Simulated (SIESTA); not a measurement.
The system is NaMgF3.

```
Mg Na F
1.0
     3.95084    0.00000    0.00000
     0.00000    3.95084    0.00000
     0.00000    0.00000    3.95084
Mg Na F
1 1 3
Direct
  0.50000 0.50000 0.50000
  0.00000 0.00000 0.00000
  0.00000 0.50000 0.50000
  0.50000 0.00000 0.50000
  0.50000 0.50000 0.00000
```

The cell comes from a database or a generator and needn't be the stable form of this composition.

Base run:

```yaml
Program: SIESTA 5.4.2
Functional: LDA
Potentials_or_basis: PseudoDojo 0.4 standard (LDA files)
Basis: DZP (energy shift 0.003 Ry; two zetas on semicore shells)
Grid_cutoff: 800 Ry
Energy_shift: 0.003 Ry
k_mesh: 7 × 7 × 7
Occupations: fermi-dirac, width 0.05 eV
Spin: no spin polarisation
```

Its results: band gap on the k mesh 5.60 eV, indirect (least direct gap 6.06 eV); pressure -5.6 GPa.

The run is repeated on the same cell with these changes: functional from LDA to PBEsol; potentials or basis from PseudoDojo 0.4 standard (LDA files) to PseudoDojo 0.4 standard (PBEsol files). What comes out?

Band gap on the k mesh 5.84 eV, indirect (least direct gap 6.29 eV); pressure -1.5 GPa.

Caveats: the basis of atomic orbitals isn't converged, which shifts pressures, moduli and gaps.

A k mesh can miss the band edges.

Wall times with 5 atoms in the input: LDA band structure, 48 s; PBEsol band structure, 51 s. They ran on one thread of Arm Neoverse V2. Launch command of the longer: `siesta NaMgF3.fdf > NaMgF3.out 2>&1`. The times give a sense of scale, and aren't a controlled comparison. The hosts were shared with other jobs, which can slow a run.
